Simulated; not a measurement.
Space group Pm-3m (No. 221). a = 3.824 Å, b = 3.824 Å, c = 3.824 Å, α = 90.00°, β = 90.00°, γ = 90.00°
```csv
atom,site,symmetry,x,y,z
Ni,1a,m-3m,0.0000,0.0000,0.0000
Pt,3c,4/mm.m,0.0000,0.5000,0.5000
```

Equation of state of this NiPt3 structure (not necessarily the ground state), with shape and atoms relaxed at each volume where symmetry leaves them free. It has no gap at any of these volumes. The calculation used DFT PBEsol, scalar-relativistic, plane waves, PAW.

Settings: cutoff 420 eV, Γ-centred mesh 12×12×12 on the computed 4-atom cell, Gaussian smearing of 0.10 eV; collinear spin.

```tsv
V (Å³/atom)	E − E(largest V) (meV/atom)	P (GPa)
13.141	10.24	19.80
13.560	-26.81	8.99
13.980	-38.03	0.03
14.399	-27.85	-7.38
14.818	0.00	-13.50
```

Task: Fit a third-order Birch–Murnaghan equation to E(V).

Result: V0 = 13.98 Å³/atom, B0 = 272 GPa, B0' = 5.3.

Spin-orbit coupling is left out, which matters for the bands of heavy elements.

Wall time of the runs with 4 atoms in the input, where recorded: PBEsol single point (7 runs), 16 to 23 s each; PBEsol cell relaxation, 84 s. They ran on one thread of Intel Xeon 6975P-C (Granite Rapids). This isn't a like-for-like benchmark. The hosts were shared, and the program was a development build.
